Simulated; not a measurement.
## Property card for Sr2BBrN2

Method: DFT r2SCAN, scalar-relativistic, plane waves, PAW.

Cutoff 500 eV; k points 6×6×6 on the computed 6-atom cell (Γ-centred); Gaussian smearing, width 0.02 eV; no spin polarisation.

The structure is relaxed at this level of theory with its symmetry kept. Whether it is the stable form of this composition wasn't checked.

```cif
data_structure
_symmetry_space_group_name_H-M 'R-3m:H'
_symmetry_Int_Tables_number 166
_cell_length_a 4.1214
_cell_length_b 4.1214
_cell_length_c 26.5893
_cell_angle_alpha 90.000
_cell_angle_beta 90.000
_cell_angle_gamma 120.000
_cell_volume 391.13
loop_
_atom_site_label
_atom_site_type_symbol
_atom_site_symmetry_multiplicity
_atom_site_Wyckoff_symbol
_atom_site_fract_x
_atom_site_fract_y
_atom_site_fract_z
_atom_site_occupancy
Sr1 Sr 6 c 0.33333 0.66667 0.91464 1
B1 B 3 b 0.66667 0.33333 0.83333 1
Br1 Br 3 a 0.00000 0.00000 0.00000 1
N1 N 6 c 0.66667 0.33333 0.78288 1
```

| Property | Result |
| --- | --- |
| Space group | R-3m (No. 166) |
| Volume per atom | 146.6 bohr³ |
| Formation energy from the elements' standard states (Br, Hg as crystals; uncorrected) | -1.617 eV/atom |
| Generalised Kohn–Sham band gap | 2.84 eV, indirect from L to Γ |
| Löwdin character of the top 1 eV of the valence band | N 2p 90 %, unprojected 6 % |
| Löwdin character of the lowest 1 eV of the conduction band | Sr 5s 52 %, N 2s 12 %, unprojected 16 % |
| Electron masses at the edge by Cartesian direction of the standard setting (m_e; degenerate bands sorted by energy; no spin-orbit coupling) | x: 0.37; y: 0.37; z: 0.44 |
| Hole masses at the edge by Cartesian direction of the standard setting (m_e; degenerate bands sorted by energy; no spin-orbit coupling) | x: 2.8; y: 2.4; z: 17 |
| Bulk modulus | 49 GPa |
| Its pressure derivative | 4.7 |
| Bader charges (e) | Sr (2 in the cell) 1.57, B (1 in the cell) 2.11, Br (1 in the cell) -0.83, N (2 in the cell) -2.21 |

Cost: 8 runs of about 22 core-minutes in all, on AMD EPYC (Zen 3) (shared hosts).